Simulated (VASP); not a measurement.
**VIr under changes of volume**

One of the cells (14.284 Å³/atom); the others are scaled copies at fixed shape and fractional positions:

```xyz
2
Lattice="2.7881 0.0000 0.0000 0.0000 2.7881 0.0000 0.0000 0.0000 3.6752" Properties=species:S:1:pos:R:3 pbc="T T T"
Ir    0.0000    0.0000    0.0000
V     1.3940    1.3940    1.8376
```

| Quantity | Value |
| --- | --- |
| Program | VASP 6.6.1 |
| Functional | PBE |
| Potentials or basis | VASP PAW PBE potentials, release 64 (Ir, V_sv) |
| Cutoff | 520 eV |
| k mesh | 10 × 10 × 7 |
| Occupations | fermi-dirac, width 0.05 eV |
| Spin | collinear spin, ferromagnetic start |
| Starting moments | [0.6, 2.0] μB |

| volume (Å³/atom) | energy over the lowest point (meV/atom) | pressure (GPa) |
| --- | --- | --- |
| 13.164 | ? | ? |
| 13.444 | 11.97 | 10.1 |
| 13.724 | 0.00 | 3.8 |
| 14.284 | 6.25 | -6.9 |
| 14.564 | 22.35 | -11.4 |
| 14.844 | 45.84 | -15.4 |

Question: What does the run at 13.164 Å³/atom give?

Answer: Energy over the lowest point 35.63 meV/atom; pressure 17.1 GPa.

Worked out: A Birch-Murnaghan fit of order 3 (a polynomial in V^(-2/3)) to the other rows has its minimum at 13.91 Å³/atom with B0 = V·E''(V) = 275 GPa and B' = 4.7 at fixed shape and positions, which overstates the stiffness. It gives 35.66 meV/atom at 13.164 Å³/atom, against the run's 35.63, and -dE/dV = 17.2 GPa, against 17.1.

Energies are extrapolated to zero smearing.

Timing: 6 timed runs behind this (PBE equation of state; inputs of 2 atoms) needed 57 to 90 s of wall time each (median 85 s), on one MPI rank of Intel Xeon Platinum 8488C (Sapphire Rapids). Launch command: `mpirun -np 1 vasp_std > vasp.out`. The hosts were shared with other jobs, which can slow a run.
